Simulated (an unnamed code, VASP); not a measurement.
LuH2: VASP beside the unnamed code

The input INCAR:

```
SYSTEM = LuH2
ALGO = Normal
EDIFF = 1E-6
ENCUT = 520
GGA = PS
ISIF = 2
ISMEAR = -1
LASPH = .TRUE.
LCHARG = .FALSE.
LREAL = .FALSE.
LWAVE = .FALSE.
NBANDS = 20
NELM = 60
PREC = Accurate
SIGMA = 0.05
```

The input KPOINTS:

```
k-points
0
G
  9 9 9
  0 0 0
```

File POSCAR:

```
LuH2
1.0
    0.0000000000      2.5165000000      2.5165000000
    2.5165000000      0.0000000000      2.5165000000
    2.5165000000      2.5165000000      0.0000000000
Lu H
1 2
Direct
    0.0000000000      0.0000000000      0.0000000000
    0.7500000000      0.7500000000      0.7500000000
    0.2500000000      0.2500000000      0.2500000000
```

input.yaml

```yaml
crystal:
  lattice:
    - [0.0, 2.5165, 2.5165]
    - [2.5165, 0.0, 2.5165]
    - [2.5165, 2.5165, 0.0]
  atoms:
    - { symbol: Lu, position: [0.0, 0.0, 0.0] }
    - { symbol: H, position: [0.75, 0.75, 0.75] }
    - { symbol: H, position: [0.25, 0.25, 0.25] }
kpoints:
  mp_grid: { grid: [9, 9, 9] }
scf:
  occupations: { method: fermi_dirac, width: 0.05 }
hamiltonian:
  xc: pbesol
  pseudopotentials: { kind: all_electron, lapw: { basis_error: 0.001 } }
output:
  forces: true
  stress: true
  eigenvalues: true
  populations: true
```

Alike in both runs: task single point; functional PBEsol; k mesh 9 × 9 × 9; occupations fermi-dirac, width 0.05 eV; no spin polarisation.

|  | VASP | unnamed code |
| --- | --- | --- |
| version | VASP 6.6.1 | unnamed code |
| potentials or method | VASP PAW PBE potentials, release 64 (Lu, H) | all-electron LAPW, scalar-relativistic |
| plane-wave cutoff (eV) | 520 | see its input |

The unnamed code gave:

| Property | Result |
| --- | --- |
| gap on the k mesh at the Fermi level (eV) | none |
| pressure (GPa) | -4.0 |

Q: Estimate VASP's values.

A: gap on the k mesh at the Fermi level (eV): none; pressure (GPa): -3.8.

A gap of «none» marks a metal or a gap that the smearing closes. The unnamed code ran all-electron here, so the differences hold the error of VASP's frozen core and of both bases.

Caveats: the PAW data sets were made with another functional, which shifts forces and pressure a little (VASP). Spin-orbit coupling is left out, which matters for the levels of Lu.

Cost of the runs:

- unnamed code: 3.6 s of wall time on 2 threads of an Arm Neoverse V2, started by `dft run input.yaml --threads 2 --pin off --max-ram 8192MiB --backend cpu --events-out ev --progress --plain --runs-dir out`.

Each time is that of a single run on a host shared with other jobs, which can slow it. A run may also have computed things that aren't shown. The unnamed code was a development build.
